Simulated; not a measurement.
## Cancellation of cutoff errors in Ni₃Sn

Method: DFT PBE, scalar-relativistic, plane waves, PAW.

```yaml
crystal:
  lattice:
    - [0.00000, 2.99000, 2.99000]
    - [2.99000, 0.00000, 2.99000]
    - [2.99000, 2.99000, 0.00000]
  atoms:
    - { symbol: Ni, position: [0.50000, 0.50000, 0.50000] }
    - { symbol: Ni, position: [0.25000, 0.25000, 0.25000] }
    - { symbol: Ni, position: [0.75000, 0.75000, 0.75000] }
    - { symbol: Sn, position: [0.00000, 0.00000, 0.00000] }
```

| Item | Value |
| --- | --- |
| Γ-centred k-mesh | 12×12×12 |
| occupation rule | Gaussian smearing, 0.1 eV |
| spin treatment | unpolarised |

A second cell has all atoms moved and the lattice slightly strained:

```yaml
crystal:
  lattice:
    - [-0.01098, 2.96904, 2.95052]
    - [2.93123, -0.02314, 2.96268]
    - [2.94857, 2.99854, -0.04049]
  atoms:
    - { symbol: Ni, position: [0.47972, 0.50227, 0.51332] }
    - { symbol: Ni, position: [0.24355, 0.25982, 0.26249] }
    - { symbol: Ni, position: [0.74119, 0.77100, 0.76148] }
    - { symbol: Sn, position: [0.00272, 0.99410, 0.01533] }
```

It ran on a 8×8×8 mesh, another than the first cell's, which shifts the difference by nearly the same amount at every cutoff. Both were run at several values of the cutoff; energies per atom at zero smearing, errors against the largest value (600 eV), which isn't proved converged itself.

```
cutoff error, first cell (meV) error, second cell (meV)
200 eV                 12657.05                  12602.31
250 eV                  1915.32                   1909.30
300 eV                   210.91                    214.57
350 eV                    15.44                     15.74
420 eV                     2.37                      2.44
```

Question: At the largest value the second cell lies 13.54 meV/atom above the first. What is the error of that difference at each value, and where does each quantity come within 1 meV/atom?

Answer: The error of the difference is the second cell's error less the first's:
```csv
cutoff,difference (meV),its error (meV)
200 eV,-41.19,-54.74
250 eV,7.53,-6.01
300 eV,17.20,3.66
350 eV,13.85,0.30
420 eV,13.61,0.07
```

No value below the largest brings the first cell's total energy within 1 meV/atom, while the difference is there from 350 eV on. Most of the error cancels, by a factor of about 58 in the median. A missing short wave mostly misdescribes the region near each nucleus, which both cells share; what doesn't cancel comes largely from the change of volume and bonding.

Time and hardware: 12 timed runs behind this (PBE single point; inputs of 4 atoms) took 4.1 to 67 s of wall time each (median 15 s), on one thread of Intel Xeon Platinum 8375C (Ice Lake). Launch command: `dft run input.yaml --threads 1 --pin off --max-ram 2560MiB --backend cpu --events-out ev --progress --plain --runs-dir out`. The hosts were shared with other jobs. The program was a development build.
